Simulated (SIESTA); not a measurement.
The system is ZrO2.

```xyz
12
Lattice="5.1487 0.0000 0.0000 0.0000 5.2023 0.0000 -0.8478 0.0000 5.2552" Properties=species:S:1:pos:R:3 pbc="T T T"
Zr    0.8210    2.3946    3.7259
Zr    3.0560    4.9958    4.1568
Zr    3.4799    2.8077    1.5293
Zr    1.2449    0.2065    1.0983
O    -0.3601    0.8766    4.4474
O     4.2372    3.4777    3.4353
O     4.6611    4.3257    0.8077
O     0.0637    1.7246    1.8199
O     1.4816    3.8710    5.1459
O     2.3954    1.2699    2.7369
O     2.8193    1.3313    0.1093
O     1.9055    3.9324    2.5183
```

Base run:

| Item | Value |
| --- | --- |
| Program | SIESTA 5.4.2 |
| Functional | PBE |
| Potentials or basis | PseudoDojo 0.4 standard (PBE files) |
| Basis | SZ (energy shift 0.002 Ry) |
| Grid cutoff | 800 Ry |
| Energy shift | 0.002 Ry |
| k mesh | 5 × 5 × 5 |
| Occupations | fermi-dirac, width 0.05 eV |
| Spin | no spin polarisation |

Its results: band gap on the k mesh 2.92 eV, indirect (least direct gap 2.97 eV); pressure 7.3 GPa; largest force 0.612 eV/Å.

Task: The run is repeated on the same cell with these changes: functional from PBE to PBEGcGxLO; basis from SZ (energy shift 0.002 Ry) to DZP (energy shift 0.002 Ry). What comes out?

Result: Band gap on the k mesh 3.38 eV, indirect (least direct gap 3.45 eV); pressure 2.2 GPa; largest force 0.329 eV/Å.

Several settings changed at once, so the effect can't be laid on one alone.

Caveats: the basis of atomic orbitals isn't converged, which shifts pressures, moduli and gaps; the basis has no polarisation orbitals (some runs); semicore shells carry a single zeta, which can move pressures by several GPa and volumes by a few percent (some runs); the potentials were made for another functional, which shifts forces and pressure (some runs).

Wall times with 12 atoms in the input: PBE band structure, 81 s; PBEGcGxLO band structure, 4.9 min. They ran on one thread of Arm Neoverse V1. Launch command of the longer: `siesta ZrO2.fdf > ZrO2.out 2>&1`. This isn't a like-for-like benchmark. The hosts were shared, so the times are rough.
